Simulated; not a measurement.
MgGeP2 (P-4m2) from a database structure, relaxed with r2SCAN in a plane-wave code. It is tetragonal, P-4m2 (No. 115); conventional cell a = 3.852 Å, c = 5.922 Å, 21.96 Å³ an atom. Mg has 4 P at 2.50 Å; Ge has 4 P at 2.36 Å; P has 2 Ge at 2.36 Å and 2 Mg at 2.50 Å.

The axes x, y and z are those of this cell:
```
CELL_PARAMETERS angstrom
3.85164 0.00000 0.00000
0.00000 3.85164 0.00000
0.00000 0.00000 5.92178
ATOMIC_POSITIONS crystal
Mg 0.00000 0.00000 0.00000
Ge 0.50000 0.50000 0.50000
P 0.00000 0.50000 0.26926
P 0.50000 0.00000 0.73074
```

Unstrained: r2SCAN gives an indirect gap of 0.569 eV, from Γ–X (0.35 of the way from Γ) to R; the least direct gap is 0.587 eV at Γ. Least and direct gap differ so little that the kind isn't settled. A second conduction valley, at Γ, lies only 10 meV higher, so their order isn't settled. HSE06 gives an indirect gap of 1.051 eV, from Γ to R; the least direct gap is 1.072 eV at Γ. A second conduction valley, at Γ, lies only 21 meV higher, so their order isn't settled. Meshes: r2SCAN 6×6×4, HSE06 4×4×4. Strains are changes of length per length. After each strain the atoms were relaxed again with r2SCAN within the symmetry that the strain leaves, so tilts or polar shifts that break it weren't tested; points keep the names that they have in the unstrained zone. No spin polarisation and no zero-point or thermal motion.

Q: Estimate what epitaxial -4.21 % in the xy plane, free normal strain +3.26 % does to the gap.

A: HSE06: the gap goes from 1.051 to 0.969 eV (-0.082 eV); the edges go from Γ → R to Γ–X (0.50) → R; with HSE06 the top three valence levels at Γ, grouped 2+1 from the top over 624 meV, become 2+1 over 1181 meV.

Q: Apply uniaxial +4.3 % along y, other directions held. How far does the gap move, against the unstrained cell?

A: r2SCAN: the gap goes from 0.569 to 0.044 eV (-0.525 eV); the edges go from Γ–X (0.35) → R to Γ → R; so small a gap is at the limit of these settings. HSE06: the gap goes from 1.051 to 0.512 eV (-0.539 eV). The r2SCAN energy rises by 15.8 meV an atom.

Spin-orbit coupling is left out.

Where an edge lies off the special points, it is a point of the mesh or the k point where a search put PBE's edge or least direct gap, reused for the other functionals, whose own edges may lie a little apart.

The meshes of the hybrids are coarse, so their gaps aren't converged to the digits shown.

The splittings at Γ are without spin-orbit coupling, which regroups them where it is of like size or larger.

Wall times with 4 atoms in the input: r2SCAN single point (2 runs), 12 s each; HSE06 single point (3 runs), 56 s to 2.8 min each. They ran on 4 threads of Arm Neoverse N1 or Intel Xeon at 2.5 GHz (Skylake/Cascade Lake). Launch command of the longest: `dft run input.yaml --threads 4 --pin off --max-ram 4608MiB --backend cpu --events-out ev --progress --plain --runs-dir out`. This isn't a like-for-like benchmark. The hosts were shared with other jobs. The program was a development build.
